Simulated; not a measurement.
## SnTePbSe: distorted cells

Theory: DFT PBEsol, scalar-relativistic, plane waves, PAW.

Cutoff 420 eV; k points 10×10×8 on the computed 4-atom cell (Γ-centred); Gaussian smearing, width 0.10 eV; no spin polarisation.

Reference cell:

```xyz
4
Lattice="4.4897 0.0000 0.0000 0.0000 4.4897 0.0000 0.0000 0.0000 6.3347" Properties=species:S:1:pos:R:3 pbc="T T T"
Sn    2.2448    2.2448    3.1673
Te    2.2448    2.2448    0.0000
Pb    0.0000    0.0000    0.0000
Se    0.0000    0.0000    3.1673
```

Each variant moves atoms of this cell by the vectors given, if any (Å), and then applies a symmetric strain (tensor components, Cartesian axes). The reference cell isn't relaxed at this level. Energies are per atom at zero smearing, counted from the lowest variant. Pressure is positive in compression.

1. strain (xx yy zz yz xz xy, %) -6.99 -6.99 2.01 0.00 0.00 0.00
2. strain (xx yy zz yz xz xy, %) 6.07 6.07 -2.94 0.00 0.00 0.00
3. strain (xx yy zz yz xz xy, %) 2.46 2.46 -3.54 0.00 0.00 0.00
4. strain (xx yy zz yz xz xy, %) 4.35 4.35 5.85 0.00 0.00 0.00
5. strain (xx yy zz yz xz xy, %) -2.42 -2.42 -3.91 0.00 0.00 0.00

(1) Order the variants by energy, lowest first.

(2) Order them by pressure, highest first.

Spin–orbit coupling is left out, which can shift energies with elements as heavy as these.

## Answers

(1) 5 (0.0 meV/atom), 3 (38.7 meV/atom), 1 (94.3 meV/atom), 2 (120.5 meV/atom), 4 (154.9 meV/atom).

(2) 1 (5.00 GPa), 5 (1.55 GPa), 3 (-2.60 GPa), 2 (-4.46 GPa), 4 (-6.31 GPa).

Time and hardware: 5 timed runs behind this (PBEsol single point; inputs of 4 atoms) took 10 to 15 s of wall time each (median 12 s), on one thread (processor not recorded). Launch command: `dft run input.yaml --threads 1 --pin off --max-ram 1331MiB --backend cpu --events-out ev --progress --plain --runs-dir out`. The program was a development build.
